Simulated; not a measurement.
Cutoff convergence: NbFeO4

System: NbFeO₄ (parent space group No. 12, strained and rattled), 12 atoms in the cell.

```
CELL_PARAMETERS angstrom
0.03389 -3.77731 -0.00199
-6.21466 1.94396 -0.02593
1.97299 -0.02115 -6.36225
ATOMIC_POSITIONS crystal
Fe 0.26869 0.76715 0.94116
Fe 0.65853 0.53256 0.51513
Nb 0.37367 0.95193 0.48953
Nb 0.58151 0.36819 0.96187
O 0.21229 0.63753 0.59302
O 0.74755 0.67715 0.89340
O 0.12719 0.44437 0.93083
O 0.85195 0.88843 0.54247
O 0.42898 0.04167 0.84781
O 0.54590 0.27267 0.58570
O 0.34828 0.90045 0.21934
O 0.60765 0.43707 0.24891
```

Computed with PBE, plane waves, PAW datasets (generated hard set).

k-mesh 3×2×2 Γ-centred; Fermi–Dirac smearing of 0.15 eV; starting moments Fe1 4, Fe2 -4 μB.

At 850 eV the pressure at a fixed basis is 10.11 GPa. Another run of the series gave 7.56 GPa at a fixed basis and an energy +22.4 meV/atom from the top run.

**Question.** Which cutoff did it use?
A. 600 eV
B. 700 eV
C. 500 eV

**Answer.** C. The series:

```json
{"cutoff (eV)": "500", "E − E(top) (meV/atom)": "22.4", "pressure at fixed basis (GPa)": "7.56", "corrected pressure (GPa)": "10.17", "rms force change (meV/Å)": "7.3"}
{"cutoff (eV)": "600", "E − E(top) (meV/atom)": "1.5", "pressure at fixed basis (GPa)": "9.96", "corrected pressure (GPa)": "10.14", "rms force change (meV/Å)": "2.1"}
{"cutoff (eV)": "700", "E − E(top) (meV/atom)": "0.3", "pressure at fixed basis (GPa)": "10.11", "corrected pressure (GPa)": "10.13", "rms force change (meV/Å)": "0.4"}
{"cutoff (eV)": "850", "E − E(top) (meV/atom)": "0.0", "pressure at fixed basis (GPa)": "10.11", "corrected pressure (GPa)": "10.12", "rms force change (meV/Å)": "0.0"}
```

The k-mesh is coarse, so these values belong to this mesh and can lie far from the converged ones. One magnetic order was tried; another may lie lower.
